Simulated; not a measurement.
Band structure of HfPt

```
Hf Pt
1.0
     3.32978    0.00000    0.00000
     0.00000    3.32978    0.00000
     0.00000    0.00000    3.32978
Hf Pt
1 1
Direct
  0.00000 0.00000 0.00000
  0.50000 0.50000 0.50000
```

Atom numbers follow the list: Hf1, Pt2.

Structure from Materials Project entry mp-11455 (possibly hypothetical), not relaxed further.

No spin–orbit coupling, which matters for the heavy atoms here.

All numbers below come from an electronic-structure code, DFT, PBE, all-electron LAPW, scalar-relativistic.

Settings: a Γ-centred 11×11×11 k mesh, Fermi–Dirac smearing of 0.03 eV, basis error target 0.25 meV/atom, no spin polarisation.

Points in fractions of the reciprocal vectors of this cell: Γ (0, 0, 0), X (0, 0.5, 0), M (0.5, 0.5, 0), R (0.5, 0.5, 0.5). The path joins them by straight lines in the order Γ–X–M–Γ–R–X–R–M; legs that retrace an earlier one aren't tabulated. Energies are in eV from the Fermi level.

**Question.** List the levels at M between -8 and 6 eV.

**Answer.** -6.12, -6.01, -4.35 (×2), -1.85, -1.33, 0.04 (×2), 1.75, 4.33 (×2), 5.06.

**Question.** List the levels at R between -8 and 6 eV.

**Answer.** -4.40 (×3), -2.39 (×3), -1.79 (×2), 2.18, 5.24 (×2).

**Question.** List the levels at X between -8 and 6 eV.

**Answer.** -5.65, -4.81, -4.47, -3.42 (×2), -2.71, -1.24, -1.07, 0.82 (×2), 3.40, 5.08.

**Question.** What is the band gap?

**Answer.** none: bands cross the Fermi level, a metal.

Time and hardware: the run behind this (2 atoms in its input) took 24 s of wall time on one thread (processor not recorded). Command: `dft run input.yaml --threads 1 --pin off --max-ram 2048MiB --backend cpu --events-out ev --progress --plain --runs-dir out`. The program was a development build.
